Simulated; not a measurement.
**GdIn: a sweep of the smearing**

The task here is to estimate one member of a computed series from the others.

Computed with an electronic-structure code (DFT, PBE, all-electron LAPW, scalar-relativistic, unless a step's input says otherwise).

## The structure to begin with

Symmetry: P4/mmm, No. 123, tetragonal system. Conventional cell: a = 3.830 Å, b = 3.830 Å, c = 3.640 Å, α = 90.00°, β = 90.00°, γ = 90.00°. Around Gd (site symmetry 4/mmm) lie 8 In at 3.26 Å and 2 Gd at 3.64 Å. Around In (site symmetry 4/mmm) lie 8 Gd at 3.26 Å and 2 In at 3.64 Å.

Coordinates:

```cif
data_structure
_symmetry_space_group_name_H-M 'P 1'
_symmetry_Int_Tables_number 1
_cell_length_a 3.8300
_cell_length_b 3.8300
_cell_length_c 3.6400
_cell_angle_alpha 90.000
_cell_angle_beta 90.000
_cell_angle_gamma 90.000
_cell_volume 53.39
loop_
_atom_site_label
_atom_site_type_symbol
_atom_site_fract_x
_atom_site_fract_y
_atom_site_fract_z
_atom_site_occupancy
Gd1 Gd 0.00000 0.00000 0.00000 1
In1 In 0.50000 0.50000 0.50000 1
```

The geometry is a database entry used as it stands. It may stem from high pressure or temperature, or be incomplete, so it serves as a test cell.

Atoms are numbered in the order of the input: Gd1, In2.

Set-up of the first run:

File input.yaml:

```yaml
crystal:
  lattice:
    - [3.83, 0.0, 0.0]
    - [0.0, 3.83, 0.0]
    - [0.0, 0.0, 3.64]
  atoms:
    - { symbol: Gd, position: [0.0, 0.0, 0.0], spin: 7.0 }
    - { symbol: In, position: [0.5, 0.5, 0.5] }
magnetization:
  spin_polarized: true
kpoints:
  mp_grid: { grid: [11, 11, 11] }
scf:
  occupations: { method: gaussian, width: 0.2 }
hamiltonian:
  xc: pbe
  pseudopotentials: { kind: all_electron, lapw: { basis_error: 0.00025 } }
output:
  forces: true
  stress: true
  eigenvalues: true
```

Steps of the session up to this table: With Gaussian smearing of 0.2 eV; With Fermi–Dirac smearing of 0.15 eV; With Fermi–Dirac smearing of 0.01 eV; With Gaussian smearing of 0.05 eV; With tetrahedron filling.

One table of the session follows, with a row left open; its other results are not shown here.

| smearing | energy from the first row (meV/atom) | moment Gd1 (μB) | moment In2 (μB) |
| --- | --- | --- | --- |
| Gaussian smearing of 0.2 eV | 0.00 | 7.13 | -0.04 |
| Fermi–Dirac smearing of 0.15 eV | 4.65 | 7.10 | -0.03 |
| Fermi–Dirac smearing of 0.01 eV | -0.23 | 7.13 | -0.05 |
| Gaussian smearing of 0.05 eV | -0.26 | 7.13 | -0.05 |
| tetrahedron filling | ? | ? | ? |

Q: Estimate the row for tetrahedron filling from the others.

**Answer.** energy from the first row (meV/atom): -0.01; moment Gd1 (μB): 7.11; moment In2 (μB): -0.06. In the column «energy from the first row (meV/atom)» it lies between Fermi–Dirac smearing of 0.01 eV (-0.23) and Gaussian smearing of 0.2 eV (0.00).

Energies are those extrapolated to zero smearing.

To keep in mind: No U acts on the open f shell, so these are results of the method and may differ from the real material's. Other magnetic orders may lie lower; this is the state that the run reached. Warnings in the runs' records: stability check not made, band table not solved further, tetrahedron derivatives may miss energy slope.

Time and hardware: 5 timed runs behind this (inputs of 2 atoms) took 75 to 98 s of wall time each (median 82 s), on one thread (processor not recorded). The program was a development build.
